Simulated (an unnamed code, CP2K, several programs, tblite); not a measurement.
Energy against volume for a 12-atom cell of ZrO2 started from a crystallographic database, at fixed shape and fractional coordinates, computed by several methods (PBE and r2SCAN, where shown, with plane waves in the unnamed code); the cell shown is that of r2SCAN. With free coordinates or axes held, a curve is too stiff, and on another method's shape its minimum isn't the method's own volume. The symmetry is P2_1/c (No. 14, monoclinic); conventional cell a = 5.154 Å, b = 5.226 Å, c = 5.331 Å, β = 99.4°, 11.80 Å³ an atom. Around Zr lie 7 O at 2.05–2.27 Å; around O lie 4 Zr at 2.15–2.27 Å; around O lie 3 Zr at 2.05–2.16 Å. Spin-unpolarised throughout; all numbers are computed. Energies count from each curve's lowest point; fits are third-order Birch-Murnaghan.

```yaml
crystal:
  lattice:
    - [5.15362, 0.00000, -0.01085]
    - [0.00000, 5.22616, 0.00000]
    - [-0.85966, 0.00000, 5.26078]
  atoms:
    - { symbol: Zr, position: [0.27615, 0.04212, 0.20975] }
    - { symbol: Zr, position: [0.72385, 0.54212, 0.29025] }
    - { symbol: Zr, position: [0.72385, 0.95788, 0.79025] }
    - { symbol: Zr, position: [0.27615, 0.45788, 0.70975] }
    - { symbol: O, position: [0.44963, 0.75730, 0.47787] }
    - { symbol: O, position: [0.55037, 0.25730, 0.02213] }
    - { symbol: O, position: [0.55037, 0.24270, 0.52213] }
    - { symbol: O, position: [0.44963, 0.74270, 0.97787] }
    - { symbol: O, position: [0.06898, 0.33310, 0.34445] }
    - { symbol: O, position: [0.93102, 0.83310, 0.15555] }
    - { symbol: O, position: [0.93102, 0.66690, 0.65555] }
    - { symbol: O, position: [0.06898, 0.16690, 0.84445] }
```

PBE/DZVP (CP2K), on the shape of the cell shown:

| V (Å³/atom) | E (meV/atom) |
| --- | --- |
| 10.387 | 188.12 |
| 11.095 | 50.40 |
| 11.804 | 0.00 |
| 12.512 | 13.42 |
| 13.220 | 73.95 |

V₀ = 11.98 Å³ an atom and B₀ = 225 GPa.

r2SCAN, on the shape of its own relaxed cell:

| V (Å³/atom) | E (meV/atom) |
| --- | --- |
| 11.095 | 35.63 |
| 11.449 | 8.45 |
| 11.804 | 0.00 |
| 12.158 | 7.59 |
| 12.512 | 28.90 |

V₀ = 11.80 Å³ an atom and B₀ = 241 GPa.

Problem. PBE, on the shape of its own relaxed cell, gives
```
V (Å³/atom)  E (meV/atom)
     11.298         33.39
     11.658          7.89
     12.019          0.00
     12.380          7.09
     12.740         27.01
```
What equilibrium volume and bulk modulus follow?

Solution. V₀ = 12.02 Å³ an atom and B₀ = 222 GPa.

light PBE (260 eV and a coarse mesh), on the shape of the cell shown:
```csv
V (Å³/atom),E (meV/atom)
10.859,70.78
11.331,24.62
11.804,0.00
12.276,17.97
12.748,52.34
13.220,102.36
```
The points scatter about the fit by more than 0.3 meV an atom, since at so low a cutoff the number of plane waves jumps with the volume, so no fit is quoted.

Problem. GFN1-xTB (tblite), on the shape of the cell shown, as a cluster of 96 atoms at the zone centre, gives
```
V (Å³/atom)  E (meV/atom)
     10.387        198.09
     11.095         87.88
     11.804         26.60
     12.512          0.84
     13.220          0.00
```
What equilibrium volume and bulk modulus follow?

Solution. V₀ = 12.88 Å³ an atom and B₀ = 87 GPa. The lowest point lies at an end of the range, so the fit is barely bracketed.

Wall times, where recorded: PBE single point in the unnamed code (11 runs, 12 atoms), 2 to 17 s each on 2 threads; r2SCAN single point in the unnamed code (5 runs, 12 atoms), 35 to 39 s each on 2 threads. They ran on Arm Neoverse N1. The hosts were shared, so the times are rough. The unnamed code was a development build.
